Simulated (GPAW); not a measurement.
Runs of GPAW 26.7.0 on BN. Symmetry: F-43m, No. 216, cubic system. The conventional cell has a = 3.626 Å, b = 3.626 Å, c = 3.626 Å, α = 90.00°, β = 90.00°, γ = 90.00°. Around N (site symmetry -43m) lie 4 B at 1.57 Å. B (site symmetry -43m) is surrounded by 4 N at 1.57 Å. The cell is a database's computed one.

```tsv
task	level	potentials or basis	cell	optimizer	fmax	max steps	target pressure	convergence	gap on the mesh (eV)	pressure (GPa)
relaxation of cell and atoms	LDA	the program's PAW data sets (release 1.2.1) made for this functional, pw	relaxed to 10 GPa	BFGS	0.05 eV/Å	100	10 GPa	density=1e-05 forces=0.0001	4.50	11.0
band structure	RPBE	the program's PAW data sets (release 1.2.1) made for this functional, pw	as given	-	-	-	-	-	4.57	4.3
band structure	BLYP	PAW data sets generated in the run's folder for this functional, pw	as given	-	-	-	-	-	(b)	5.2
relaxation of cell and atoms	RPBE	the program's PAW data sets (release 1.2.1) made for this functional, pw	relaxed to -1 GPa	LBFGS	0.02 eV/Å	100	-1 GPa	density=1e-05 forces=0.0001	(c)	-1.0
band structure	PBEsol	PAW data sets generated in the run's folder for this functional, pw	as given	-	-	-	-	-	4.35	(a)
```

Alike in all rows: no spin polarisation; k mesh 13 × 13 × 13; cutoff (eV) 800; smearing fermi-dirac 0.05 eV.

**Question.** Estimate the missing entries.

**Answer.** (a) -7.5; (b) 4.93; (c) 4.55.

Caveats: the real-space grid changes only in steps as the cell moves (some runs); an odd mesh through Γ misses points on the zone boundary, where band edges often lie (some runs).

Wall times with 2 atoms in the input: RPBE band structure, 23 s; BLYP band structure, 24 s; PBEsol band structure, 26 s; LDA cell relaxation, 40 s; RPBE cell relaxation, 40 s. They ran on one thread of Arm Neoverse V1. This isn't a like-for-like benchmark. The hosts were shared with other jobs.
